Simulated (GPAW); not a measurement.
Input of a GPAW 26.7.0 run:

File run.py:

```python
from ase.dft.bandgap import bandgap
from ase.io import read, write
from ase.units import Bohr, GPa
from gpaw import GPAW, PW
from gpaw.elf import elf_from_dft_calculation

atoms = read('NbIr.xyz')

calc = GPAW(mode=PW(600),
            xc='PBE',
            kpts={'size': (9, 9, 7), 'gamma': True},
            occupations={'name': 'fermi-dirac', 'width': 0.05},
            nbands=27,
            convergence={'density': 1e-05, 'energy': 1e-05},
            maxiter=150,
            txt='gpaw.txt')
atoms.calc = calc
energy = atoms.get_potential_energy()
forces = atoms.get_forces()
stress = atoms.get_stress()
calc.write('gs.gpw')
write('result.traj', atoms)
print(f'Energy: {energy:.6f} eV')
print('Forces (eV/A):')
print(forces.round(4))
print('Stress (GPa):', (stress / GPa).round(3))
print('Fermi level:', round(calc.get_fermi_level(), 4), 'eV')
print(f'Gap: {bandgap(calc)[0]:.4f} eV, direct: {bandgap(calc, direct=True)[0]:.4f} eV')

# fields on the real-space grid
write('density.cube', atoms, data=calc.get_pseudo_density() * Bohr**3)
write('potential.cube', atoms, data=calc.get_electrostatic_potential())
write('elf.cube', atoms, data=elf_from_dft_calculation(calc).data)

path = atoms.cell.bandpath('GXMGZRAZ,XR,MA', npoints=100, eps=1e-4)
bs_calc = calc.fixed_density(kpts=path, symmetry='off', nbands=39,
                             convergence={'bands': 'CBM+6.0', 'eigenstates': 1e-6}, txt='bands.txt')
bs = bs_calc.band_structure()
bs.write('bs.json')
print(f'Gap on the path: {bandgap(bs_calc)[0]:.4f} eV')
```

NbIr.xyz

```xyz
2
Lattice="2.8503474350 0.0000000000 0.0000000000 0.0000000000 2.8503474350 0.0000000000 0.0000000000 0.0000000000 3.8610000000" Properties=species:S:1:pos:R:3 pbc="T T T"
Ir     0.0000000000      0.0000000000      0.0000000000
Nb     1.4251737175      1.4251737175      1.9305000000
```

Potentials or basis: GPAW PAW data sets (gpaw-data 1.2.1), pw.

Run with:

```bash
$ OMP_NUM_THREADS=1 python run.py
```

Task: Predict the pressure.

Result: 5.0 GPa.

Task: Estimate the band gap along the path.

Result: None (metal or under the smearing width).

Stress tensor (GPa, compression positive):
```
4.23 0.00 0.00
0.00 4.23 0.00
0.00 0.00 6.55
```

Caveat: spin-orbit coupling is left out, which moves the levels of the heavy elements.

Timing: the PBE band structure behind this (2 atoms in its input) took 80 s on one thread of Arm Neoverse V1. The host was shared with other jobs, which can slow a run.
